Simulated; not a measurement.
A crystal relaxed with r2SCAN has space group P-3m1 (No. 164) and a = 5.700 Å, c = 4.604 Å.

```csv
atom,site,x,y,z
Xx,2d,0.3333,0.6667,0.7002
Ti,1a,0.0000,0.0000,0.0000
F,6i,0.1576,0.8424,0.2265
```

r2SCAN gives an indirect gap of 5.47 eV, from k = (0, 0.240, -0.323) to Γ; the least direct gap is 5.48 eV at Γ. Least and direct gap differ so little that the kind isn't settled. A second conduction valley, at L, lies only 24 meV higher, so their order isn't settled. HSE06 gives an indirect gap of 7.14 eV, from k = (0, 0.240, -0.323) to Γ; the least direct gap is 7.15 eV at Γ. Least and direct gap differ so little that the kind isn't settled. A second conduction valley, at L, lies only 23 meV higher, so their order isn't settled. The PBE0 gap is indirect, 7.939 eV (k = (0, 0.240, -0.323) to Γ), below the direct gap of 7.943 eV at Γ. Least and direct gap differ so little that the kind isn't settled. A second conduction valley, at L, lies only 23 meV higher, so their order isn't settled. Meshes: r2SCAN 6×6×6, HSE06 6×6×4, PBE0 6×6×4. r2SCAN's ε∞ is 2.3 along x and y, 2.2 along z.

**Question.** Which element is Xx?
A. H
B. Rb
C. Na
D. K

**Answer.** D. Xx is K: K2TiF6 (started from an entry of an open crystallographic database). K is surrounded by 12 F at 2.79–2.98 Å; Ti is surrounded by 6 F at 1.87 Å; F is surrounded by 1 Ti at 1.87 Å and 4 K at 2.79–2.98 Å.

(Simulation; spin polarisation is off.)

Where an edge lies off the special points, it is a point of the mesh or the k point where a search put PBE's edge or least direct gap, reused for the other functionals, whose own edges may lie a little apart.

Coordinates of k points refer to the reciprocal vectors of the primitive cell of the runs.

The meshes of the hybrids are coarse, so their gaps aren't converged to the digits shown.

Cost: 8 timed runs behind this (inputs of 9 atoms) needed 2.6 s to 2.9 min of wall time each (median 33 s), on 4 threads of Intel Xeon 6975P-C (Granite Rapids). Of these: PBE band structure, 4.7 s; r2SCAN single point, 6.9 s; PBE relaxation, 32 s; r2SCAN relaxation, 35 s; HSE06 single point, 2.8 min; PBE0 single point, 2.9 min. Launch command: `dft run input.yaml --threads 4 --pin off --max-ram 7372MiB --backend cpu --events-out ev --progress --plain --runs-dir out`. This isn't a like-for-like benchmark. The hosts were shared, and the program was a development build.
